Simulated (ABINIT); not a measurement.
# MnAu (P4/mmm) in ABINIT: relaxation of cell and atoms with PBEsol

Aim: the relaxation of cell and atoms of MnAu with PBEsol.

All numbers are computed with ABINIT 10.8.3 (patched build); they aren't measurements. Logs are shortened: lines on timing, memory, paths and dates and some standing lists are left out, and cuts for length are marked. The log counts tension as positive stress, the text compression.

## Step 1: The crystal as given

It takes space group P4/mmm (No. 123, tetragonal). Conventional cell: a = 3.189 Å, b = 3.189 Å, c = 3.310 Å, α = 90.00°, β = 90.00°, γ = 90.00°. Au (site symmetry 4/mmm) has 8 Mn at 2.80 Å and 4 Au at 3.19 Å as nearest neighbours. Mn (site symmetry 4/mmm) has 8 Au at 2.80 Å and 4 Mn at 3.19 Å as nearest neighbours.

The cell comes from a database or a generator and needn't be the stable form of this composition.

## Step 2: Relaxation of cell and atoms, PBEsol, collinear spin, ferromagnetic start

Input file run.abi:

```
pp_dirpath "./"
pseudos "Au.GGA_PBE-JTH.xml, Mn.GGA_PBE-JTH.xml"

acell 3*1.0
rprim
     6.0258169367     0.0000000000     0.0000000000
     0.0000000000     6.0258169367     0.0000000000
     0.0000000000     0.0000000000     6.2547345800
ntypat 2
znucl 79 25
natom 2
typat 1 2
xred
     0.0000000000     0.0000000000     0.0000000000
     0.5000000000     0.5000000000     0.5000000000
chkprim 0
chksymtnons 0
tolsym 1.0e-6

ecut 26.0
pawecutdg 48.0
pawxcdev 0

kptopt 1
ngkpt 7 7 7
nshiftk 1
shiftk 0.0 0.0 0.0

ixc -116133

nband 18
occopt 3
tsmear 0.00183747

nsppol 2
spinat
     0.0000000000     0.0000000000     0.0000000000
     0.0000000000     0.0000000000     4.0000000000

nstep 100
tolvrs 1.0e-9

iomode 3
prtwf 0
prtden 0
prteig 0
prtebands 0

ionmov 2
ntime 60
tolmxf 0.0002
optcell 2
dilatmx 1.08
ecutsm 0.5
```

Potentials or basis: JTH PAW PBE v2.0.

The run is started by

```
mpirun --bind-to none -np 4 abinit run.abi > log 2>&1
```

run.abo:

```text
.Version 10.8.3 of ABINIT
 Symmetries : space group P4/m m m (#123); Bravais tP (primitive tetrag.)
================================================================================
 Values of the parameters that define the memory need of the present run
     intxc =       0    ionmov =       2      iscf =      17    lmnmax =      18
     lnmax =       6     mgfft =      32  mpssoang =       3    mqgrid =    3001
     natom =       2  nloc_mem =       2    nspden =       2   nspinor =       1
    nsppol =       2      nsym =      16    n1xccc =       1    ntypat =       2
    occopt =       3   xclevel =       2
       mpw =        1832          nfft =       28800          nkpt =          40
Pmy_natom=         1
 PAW method is used; the additional fine FFT grid is defined by:
   mgfftf=        45    nfftf =     91125
================================================================================
================================================================================

--------------------------------------------------------------------------------
------------- Echo of variables that govern the present computation ------------
--------------------------------------------------------------------------------
 -outvars: echo values of preprocessed input variables --------
            acell      1.0000000000E+00  1.0000000000E+00  1.0000000000E+00 Bohr
              amu      1.96966540E+02  5.49380500E+01
          chkprim           0
      chksymtnons           0
          dilatmx      1.08000000E+00
             ecut      2.60000000E+01 Hartree
           ecutsm      5.00000000E-01 Hartree
           ionmov           2
              ixc     -116133
         kptrlatt        7    0    0      0    7    0      0    0    7
          kptrlen      4.21807186E+01
            natom           2
            nband          18
            ngfft          30      30      32
          ngfftdg          45      45      45
             nkpt          40
           nspden           2
           nsppol           2
            nstep         100
             nsym          16
            ntime          60
           ntypat           2
           occopt           3
          optcell           2
        pawecutdg      4.80000000E+01 Hartree
         pawxcdev           0
           prtden           0
        prtebands           0
           prteig           0
            prtwf           0
            rprim      6.0258169367E+00  0.0000000000E+00  0.0000000000E+00
                       0.0000000000E+00  6.0258169367E+00  0.0000000000E+00
                       0.0000000000E+00  0.0000000000E+00  6.2547345800E+00
          spgroup         123
           spinat      0.0000000000E+00  0.0000000000E+00  0.0000000000E+00
                       0.0000000000E+00  0.0000000000E+00  4.0000000000E+00
           tolmxf      2.00000000E-04
           tolsym      1.00000000E-06
           tolvrs      1.00000000E-09
           tsmear      1.83747000E-03 Hartree
            typat      1  2
           useylm           1
           xangst      0.0000000000E+00  0.0000000000E+00  0.0000000000E+00
                       1.5943624989E+00  1.5943624989E+00  1.6549314989E+00
            xcart      0.0000000000E+00  0.0000000000E+00  0.0000000000E+00
                       3.0129084683E+00  3.0129084683E+00  3.1273672900E+00
             xred      0.0000000000E+00  0.0000000000E+00  0.0000000000E+00
                       5.0000000000E-01  5.0000000000E-01  5.0000000000E-01
            znucl       79.00000   25.00000

================================================================================

 chkinp: Checking input parameters for consistency.

================================================================================
== DATASET  1 ==================================================================

--- !DatasetInfo
iteration_state: {dtset: 1, }
dimensions: {natom: 2, nkpt: 40, mband: 18, nsppol: 2, nspinor: 1, nspden: 2, mpw: 1832, }
cutoff_energies: {ecut:  26.0, pawecutdg:  48.0, }
electrons: {nelect:   2.60000000E+01, charge:   0.00000000E+00, occopt:   3.00000000E+00, tsmear:   1.83747000E-03, }
meta: {optdriver: 0, ionmov: 2, optcell: 2, iscf: 17, paral_kgb: 0, }
...

 Real(R)+Recip(G) space primitive vectors, cartesian coordinates (Bohr,Bohr^-1):
 R(1)=  6.0258169  0.0000000  0.0000000  G(1)=  0.1659526  0.0000000  0.0000000
 R(2)=  0.0000000  6.0258169  0.0000000  G(2)=  0.0000000  0.1659526  0.0000000
[... 24 lines left out ...]
 Pseudopotential format is: paw10
 basis_size (lnmax)=  6 (lmn_size= 18), orbitals=   0   0   1   1   2   2
 Spheres core radius: rc_sph= 2.11191681
 Shapefunction is SIN type: shapef(r)=[sin(pi*r/rshp)/(pi*r/rshp)]**2
 Radius for shape functions =  1.80270168
 Compensation charge density is not taken into account in XC energy/potential

   1.69109997E+03                                ecore*ucvol(ha*bohr**3)
--------------------------------------------------------------------------------

================================================================================

=== [ionmov= 2] Broyden-Fletcher-Goldfarb-Shanno method (forces)
================================================================================

--- Iteration: ( 1/60) Internal Cycle: (1/1)
--------------------------------------------------------------------------------

---SELF-CONSISTENT-FIELD CONVERGENCE--------------------------------------------
[... 890 lines left out ...]
 Difference of energy with previous step (new-old):
           Absolute (Ha)=-7.69052E-06
           Relative     =-5.53513E-08

 At Broyd/MD step   8, gradients are converged :
  max grad (force/stress) = 6.8222E-05 < tolmxf= 2.0000E-04 ha/bohr (free atoms)

================================================================================

 ----iterations are completed or convergence reached----

 Mean square residual over all n,k,spin=   17.565E-09; max=  25.291E-06
 reduced coordinates (array xred) for    2 atoms
       0.000000000000      0.000000000000      0.000000000000
       0.500000000000      0.500000000000      0.500000000000
 rms dE/dt=  0.0000E+00; max dE/dt=  0.0000E+00; dE/dt below (all hartree)
    1       0.000000000000      0.000000000000      0.000000000000
    2       0.000000000000      0.000000000000      0.000000000000

 cartesian coordinates (angstrom) at end:
    1      0.00000000000000     0.00000000000000     0.00000000000000
    2      1.58309979821457     1.58309979821457     1.58352438113235

 cartesian forces (hartree/bohr) at end:
    1     -0.00000000000000    -0.00000000000000    -0.00000000000000
    2     -0.00000000000000    -0.00000000000000    -0.00000000000000
 frms,max,avg= 0.0000000E+00 0.0000000E+00   0.000E+00  0.000E+00  0.000E+00 h/b

 cartesian forces (eV/Angstrom) at end:
    1     -0.00000000000000    -0.00000000000000    -0.00000000000000
    2     -0.00000000000000    -0.00000000000000    -0.00000000000000
 frms,max,avg= 0.0000000E+00 0.0000000E+00   0.000E+00  0.000E+00  0.000E+00 e/A
 length scales=  5.983250097211  5.983250097211  5.984854788076 bohr
              =  3.166199596429  3.166199596429  3.167048762265 angstroms
 Fermi (or HOMO) energy (hartree) =   0.29181   Average Vxc (hartree)=  -0.43418
 Magnetization (Bohr magneton)=  4.21344402E+00
 Total spin up =  1.51067220E+01   Total spin down =  1.08932780E+01
 Eigenvalues (hartree) for nkpt=  40  k points, SPIN UP:
 kpt#   1, nband= 18, wtk=  0.00292, kpt=  0.0000  0.0000  0.0000 (reduced coord)
  -2.69277   -1.54795   -1.54795   -1.54795   -0.06353    0.04960    0.04960    0.12603
   0.12603    0.12608    0.20231    0.20236    0.23671    0.23672    0.23672    0.52154
   0.52185    0.52185
      occupation numbers for kpt#   1
   1.00000    1.00000    1.00000    1.00000    1.00000    1.00000    1.00000    1.00000
   1.00000    1.00000    1.00000    1.00000    1.00000    1.00000    1.00000    0.00000
   0.00000    0.00000
 prteigrs : prtvol=0 or 1, do not print more k-points.

 Eigenvalues (hartree) for nkpt=  40  k points, SPIN DOWN:
 kpt#   1, nband= 18, wtk=  0.00292, kpt=  0.0000  0.0000  0.0000 (reduced coord)
  -2.53815   -1.39608   -1.39607   -1.39607   -0.04777    0.06389    0.06389    0.14188
   0.14188    0.14193    0.32085    0.32090    0.36018    0.36018    0.36018    0.54327
   0.54358    0.54358
      occupation numbers for kpt#   1
   1.00000    1.00000    1.00000    1.00000    1.00000    1.00000    1.00000    1.00000
   1.00000    1.00000    0.00000    0.00000    0.00000    0.00000    0.00000    0.00000
   0.00000    0.00000
 prteigrs : prtvol=0 or 1, do not print more k-points.

--- !EnergyTerms
iteration_state     : {dtset: 1, itime: 8, icycle: 1, }
comment             : Components of total free energy in Hartree
kinetic             :  2.14891903672508E+01
hartree             :  2.81578894844374E+01
xc                  : -6.68415841551092E+00
Ewald energy        : -1.04143431499222E+02
psp_core            :  7.89298635938963E+00
local_psp           : -7.99853439846415E+01
PAW spherical_terms : -5.66715397754194E+00
internal            : -1.38940021665838E+02
'-kT*entropy'       : -3.22260510612107E-04
total_energy        : -1.38940343926349E+02
total_energy_eV     : -3.78075936372933E+03
...

--- !EnergyTermsDC
iteration_state     : {dtset: 1, itime: 8, icycle: 1, }
comment             : '"Double-counting" decomposition of free energy'
band_energy         : -1.15283051521753E+01
Ewald energy        : -1.04143431499222E+02
psp_core            :  7.89298635938963E+00
xc_dc               : -2.64511929364105E+01
PAW spherical_terms : -4.71009377044958E+00
internal            : -1.38940036998868E+02
'-kT*entropy'       : -3.22260510612107E-04
total_energy_dc     : -1.38940359259378E+02
total_energy_dc_eV  : -3.78075978096231E+03
...

--- !EnergyTermsWithPAWCore
iteration_state     : {dtset: 1, itime: 8, icycle: 1, }
comment             : 'Components of total free energy, including PAW core contributions'
Total energy        : -2.01643425922818E+04
Total energy DC     : -2.01643426076148E+04
Total energy (eV)   : -5.48699714674866E+05
Total energy DC (eV): -5.48699715092099E+05
...

 Cartesian components of stress tensor (hartree/bohr^3)
  sigma(1 1)= -6.82215098E-07  sigma(3 2)=  0.00000000E+00
  sigma(2 2)= -6.82215098E-07  sigma(3 1)=  0.00000000E+00
  sigma(3 3)=  3.96208785E-09  sigma(2 1)=  0.00000000E+00

-Cartesian components of stress tensor (GPa)         [Pressure=  1.3342E-02 GPa]
- sigma(1 1)= -2.00714611E-02  sigma(3 2)=  0.00000000E+00
- sigma(2 2)= -2.00714611E-02  sigma(3 1)=  0.00000000E+00
- sigma(3 3)=  1.16568649E-04  sigma(2 1)=  0.00000000E+00

== END DATASET(S) ==============================================================
================================================================================

 -outvars: echo values of variables after computation  --------
            acell      5.9832500972E+00  5.9832500972E+00  5.9848547881E+00 Bohr
           etotal     -1.3894035926E+02
            fcart     -0.0000000000E+00 -0.0000000000E+00 -0.0000000000E+00
                      -0.0000000000E+00 -0.0000000000E+00 -0.0000000000E+00
           strten     -6.8221509775E-07 -6.8221509776E-07  3.9620878522E-09
                       0.0000000000E+00  0.0000000000E+00  0.0000000000E+00
           xangst      0.0000000000E+00  0.0000000000E+00  0.0000000000E+00
                       1.5830997982E+00  1.5830997982E+00  1.5835243811E+00
             xred      0.0000000000E+00  0.0000000000E+00  0.0000000000E+00
                       5.0000000000E-01  5.0000000000E-01  5.0000000000E-01
 Calculation completed.
```

Run time: 3.7 min. Hardware: 4 MPI ranks of Intel Xeon 6975P-C (Granite Rapids), shared host; peak memory 0.64 GiB.

Results:

```yaml
Free_energy: -3780.7598 eV
Relaxed_volume: 15.87 Å³/atom
Relaxed_cell: a = 3.166 Å, b = 3.166 Å, c = 3.167 Å, α = 90.00°, β = 90.00°, γ = 90.00°
Space_group_after_relaxing_to_0.05_Å: Pm-3m (No. 221)
Energy_gained_by_relaxing: 24.2 meV/atom
Ionic_steps: 8
Pressure_after_relaxing: 0.0 GPa
Band_gap_on_the_k_mesh: none (metal or under the smearing width)
Net_moment: 4.21 μB per cell
Site_moments: Au +0.13; Mn +3.80 μB
Valence_electrons_inside_the_program's_atomic_spheres: Au 9.57; Mn 13.04
```

Step by step:
```tsv
step	energy change (eV)	largest force (eV/Å)	pressure (GPa)	volume (Å³)
1	0.0000	0.0000	-6.66	33.65
2	-0.0247	0.0000	-4.53	32.97
3	-0.0449	0.0000	0.47	31.61
4	-0.0452	0.0000	0.14	31.69
5	-0.0464	0.0000	-0.42	31.84
6	-0.0476	0.0000	-0.81	31.96
7	-0.0481	0.0000	-0.48	31.87
8	-0.0483	0.0000	0.01	31.75
```

Final structure:
```
Au Mn
1.0
     3.16620    0.00000    0.00000
     0.00000    3.16620    0.00000
     0.00000    0.00000    3.16705
Au Mn
1 1
Direct
  0.00000 0.00000 0.00000
  0.50000 0.50000 0.50000
```

Caveat: the PAW data sets were made with another functional, which shifts forces and pressure a little. Spin-orbit coupling is left out, which matters for the levels of Au.
